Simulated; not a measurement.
# Li: stiffness from a series of strains

```yaml
crystal:
  lattice:
    - [1.55050, 0.89518, 7.58830]
    - [-1.55050, 0.89518, 7.58830]
    - [0.00000, -1.79036, 7.58830]
  atoms:
    - { symbol: Li, position: [0.00000, 0.00000, 0.00000] }
    - { symbol: Li, position: [0.22200, 0.22200, 0.22200] }
    - { symbol: Li, position: [0.77800, 0.77800, 0.77800] }
```

Atoms are numbered in the order listed.

Structure: COD 9017802, as refined from experiment and not relaxed.

These are results of DFT, PBE, all-electron LAPW, scalar-relativistic, not measurements.

Settings: a Γ-centred 12×12×12 k mesh, Fermi–Dirac smearing of 0.05 eV, basis error target 1 meV/atom, no spin polarisation.

The strain is applied along the Cartesian axes of the cell as listed (γ is the engineering shear, twice εxy = εyz = εzx). Fractional coordinates are held (clamped ions).

σ is the change of stress from the unstrained cell, whose pressure is -0.52 GPa (positive in compression); in σ tension is positive, so slopes are stress–strain coefficients at that pressure. In a metal the k mesh adds noise.

Only quantities that a quadratic follows smoothly over the whole series are listed; rougher ones are left out.

```tsv
γ	σxy (GPa)	σyz (GPa)
-0.0300	-0.29	-0.14
-0.0200	-0.20	-0.10
-0.0100	-0.10	-0.06
0.0000	0.00	0.00
0.0200	0.19	0.10
0.0300	0.30	0.15
```

Task: Fit the series and read off the stiffness at zero strain.

Result: Least-squares fits y = p0 + p1 x + p2 x² to the rows give σxy (GPa): p1 = 9.8, p2 = 7.7; σyz (GPa): p1 = 4.91, p2 = 11.

Task: One run, at γ = 0.0100, is withheld. Predict its row.

Result: The fits give 0.10, 0.05; the run gave 0.10, 0.05.

Timing: 7 timed runs behind this (inputs of 3 atoms) took 17 to 27 s of wall time each (median 18 s), on one thread of Intel Xeon 6975P-C (Granite Rapids) or Intel Xeon Platinum 8488C (Sapphire Rapids), where recorded. Launch command of the longest: `dft run input.yaml --threads 1 --pin off --max-ram 6144MiB --backend cpu --events-out ev --progress --plain --runs-dir out`. Some hosts were shared with other jobs. The program was a development build.
